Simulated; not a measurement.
Theory: DFT PBE, scalar-relativistic, plane waves, PAW. All cells share a 420 eV cutoff and Γ-centred k meshes spaced at most about 0.3 Å⁻¹ (2π included). Spin is collinear.

These are static total energies at zero pressure.

Question: Which of these relaxed structures of Cs2MnS2 is the lowest in energy?
A.
(parallel moments up to 3.8 μB)
```
Cs Mn S
1.0
     5.83059    0.00000    0.00000
    -2.91529    5.04944    0.00000
     0.00000    0.00000   12.57635
Cs Mn S
2 1 2
Direct
  0.33333 0.66667 0.72498
  0.33333 0.66667 0.27502
  0.66667 0.33333 0.50000
  0.66667 0.33333 0.32468
  0.66667 0.33333 0.67532
```

B.
(opposed moments near 3.8 μB)
```
Cs Mn S
1.0
     4.68135   -6.83972    0.00000
     4.68135    6.83972    0.00000
     0.00000    0.00000    9.36270
Cs Mn S
4 2 4
Direct
  0.00000 0.50000 0.25000
  0.50000 0.00000 0.25000
  0.50000 0.00000 0.75000
  0.00000 0.50000 0.75000
  0.00000 0.00000 0.00000
  0.50000 0.50000 0.50000
  0.16113 0.83887 0.00000
  0.83887 0.16113 0.00000
  0.66113 0.33887 0.50000
  0.33887 0.66113 0.50000
```

C.
(parallel moments up to 3.7 μB)
```
Cs Mn S
1.0
     5.68308    0.00000    0.00000
    -2.84154    4.92169    0.00000
     0.00000    0.00000    8.65300
Cs Mn S
2 1 2
Cartesian
  0.0000 3.2811 4.3265
  0.0000 3.2811 0.0000
  2.8415 1.6406 0.0000
  2.8415 1.6406 6.4731
  2.8415 1.6406 2.1799
```

Answer: B. The next of these, A, lies 77 meV/atom higher. Forms: B I4/mmm; A P-6m2; C P-6m2. Counting S atoms around Cs and Mn (those within 1.25 times the shortest such distance or 1.15 times the sum of covalent radii): B has Cs 4, Mn 2; A has Cs 3, Mn 2; C has Cs 6, Mn 2. All come from invented guesses. The lowest form computed isn't among them: it has space group Ibam (No. 72), 33.2 Å³/atom, is reached from a Materials Project cell and lies 260 meV/atom below the best shown.

Weakly bound directions are ill-defined at this level, which has no dispersion term (P-6m2 at 74.1 Å³/atom), and this can change margins and order among such cells. No Hubbard U is applied to the 3d shell of Mn. Another magnetic order may lie lower. Cells relaxed within their symmetry can be saddle points. Some structure types and database cells were kept out of the candidates from the start, so a known form may be missing.
